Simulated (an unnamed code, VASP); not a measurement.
## One calculation of YN, two programs

Contents of INCAR:

```
SYSTEM = YN
PREC = Accurate ; ENCUT = 520
EDIFF = 1E-7 ; ISMEAR = -1
SIGMA = 0.05 ; LREAL = .False.
LASPH = .True. ; NELM = 100
ALGO = Normal ; ISIF = 2
LWAVE = .False. ; LCHARG = .False.
GGA = PE ; NBANDS = 15
```

The input KPOINTS:

```
regular mesh
0
Gamma
  9 9 9
  0 0 0
```

The input POSCAR:

```
YN
1.0
    0.0000000000      2.6122049237      2.6122049237
    2.6122049237      0.0000000000      2.6122049237
    2.6122049237      2.6122049237      0.0000000000
Y N
1 1
Direct
    0.0000000000      0.0000000000      0.0000000000
    0.2500000000      0.2500000000      0.2500000000
```

The input input.yaml:

```yaml
crystal:
  lattice:
    - [0.0, 2.6122049237, 2.6122049237]
    - [2.6122049237, 0.0, 2.6122049237]
    - [2.6122049237, 2.6122049237, 0.0]
  atoms:
    - { symbol: "Y", position: [0.0, 0.0, 0.0] }
    - { symbol: "N", position: [0.25, 0.25, 0.25] }
hamiltonian:
  xc: pbe
  pseudopotentials: { kind: paw }
kpoints:
  mp_grid: { grid: [9, 9, 9] }
scf:
  occupations: { method: fermi_dirac, width: 0.05 }
output:
  forces: true
  stress: true
  eigenvalues: true
  write_density: true
  write_potential: true
  elf: true
  volumetric_format: npy
```

Change from the starting cell: volume scaled by 0.96.

Alike in both runs: task single point; functional PBE; k mesh 9 × 9 × 9; occupations fermi-dirac, width 0.05 eV; no spin polarisation.

|  | VASP | unnamed code |
| --- | --- | --- |
| version | VASP 6.6.1 | unnamed code |
| potentials or method | VASP PAW PBE potentials, release 64 (Y_sv, N) | unnamed-code PAW |
| plane-wave cutoff (eV) | 520 | 420 |
| valence electrons in the cell | 16 | 16 |

```tsv
	VASP	unnamed code	unnamed code less VASP
gap on the k mesh at the Fermi level (eV)	2.19	2.20	+0.015
least direct gap on the mesh (eV)	2.34	2.35	+0.003
pressure (GPa)	3.5	3.7	+0.16
```

The functional is the same, so the differences come from potentials, cutoffs and numerics.

Caveats: an odd mesh through Γ misses points on the zone boundary, where band edges often lie (VASP); odd divisions of the mesh miss points on the zone boundary, where band edges often lie, so the gap on the mesh can be too wide (unnamed code).

Run times:

- unnamed code: 3.1 s of wall time on 2 threads of an AMD EPYC (Zen 3), started by `dft run input.yaml --threads 2 --pin off --max-ram 5120MiB --backend cpu --events-out ev --progress --plain --runs-dir out`.

Each time is that of a single run on a host shared with other jobs, which can slow it. A time includes anything else that the run computed. The unnamed code was a development build. These times show the scale of the cost.
